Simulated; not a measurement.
# TlI: energy along a strain

TlI, Pm-3m, a = 4.198 Å (as given, not relaxed at this level: -2.1 GPa). The structure is a COD entry; whether it is the stable form wasn't checked. The program: LDA, PAW, 420 eV, Γ-centred 6×6×6 mesh on 2 atoms, Gaussian smearing 0.05 eV; no spin polarisation. Cell vectors (Å): 4.198 0.000 0.000; 0.000 4.198 0.000; 0.000 0.000 4.198. The cell is strained by x per cent times the pattern (1 -1 0 0 0 0) in the order xx yy zz yz xz xy (engineering shears), with fractional coordinates held. y is the free energy over the start, V0 = 36.991 Å³/atom. Symmetry makes y even in x. Points with a strain past 8.5 % were computed too (4) and aren't used here.

```
x (%) y (meV/atom)
-7.50         29.88
 0.00          0.00
 1.87          1.76
 3.75          7.15
 5.62             ?
```

Question: Fit y = c2 x² + c4 x⁴ to the other rows, get the stiffness along the pattern, and predict the missing energy.

Answer: Least squares on the rows shown. y = 0.50091 x² + 0.00053845 x⁴. The clamped-ion stiffness p·C·p = 2 × 5.009 eV × 160.2 / 36.991 Å³ = 43 GPa (second derivative at the start, which stands under stress). At x = 5.62 the fit asked for gives 16.36 meV/atom. The run gave 16.36 meV/atom, the same to the digits shown.

Spin–orbit coupling is left out, which can shift energies with elements as heavy as these.

Run times: 9 of the runs behind this (LDA single point; inputs of 2 atoms) needed 1.4 to 5.4 s of wall time each (median 5.2 s), on one thread of virtual AMD Turin (Zen 5), where recorded. Some hosts were shared with other jobs. The program was a development build.
